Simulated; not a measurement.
Sc₃InN (space group Pm-3m) relaxed with several functionals (plane waves to 420 eV, scalar-relativistic PAW, no spin-orbit coupling, symmetry kept). The database cell has 17.60 Å³/atom; its temperature or method isn't stated, so the comparison with it is no error of the functional. No moments.

```
functional conventional cell V (Å³/atom) against the database cell (%) gap on mesh (eV) largest moment (μB)
       PBE  a = 4.470 Å, b = 4.470 Å, c = 4.470 Å, α = 90.00°, β = 90.00°, γ = 90.00°        17.86                            1.5              0.00                 0.00
    PBEsol a = 4.416 Å, b = 4.416 Å, c = 4.416 Å, α = 90.00°, β = 90.00°, γ = 90.00°        17.22                           -2.2              0.00                 0.00
PBE+D3(BJ) a = 4.418 Å, b = 4.418 Å, c = 4.418 Å, α = 90.00°, β = 90.00°, γ = 90.00°        17.25                           -2.0              0.00                 0.00
```

Spin polarisation was left out, and a magnetic state may lie lower.

Wall times with 5 atoms in the input, where recorded: PBE cell relaxation, 25 s; PBEsol cell relaxation, 28 s; PBE+D3(BJ) cell relaxation, 29 s. They ran on one thread of Arm Neoverse V2. This isn't a like-for-like benchmark. The hosts were shared, and the program was a development build.
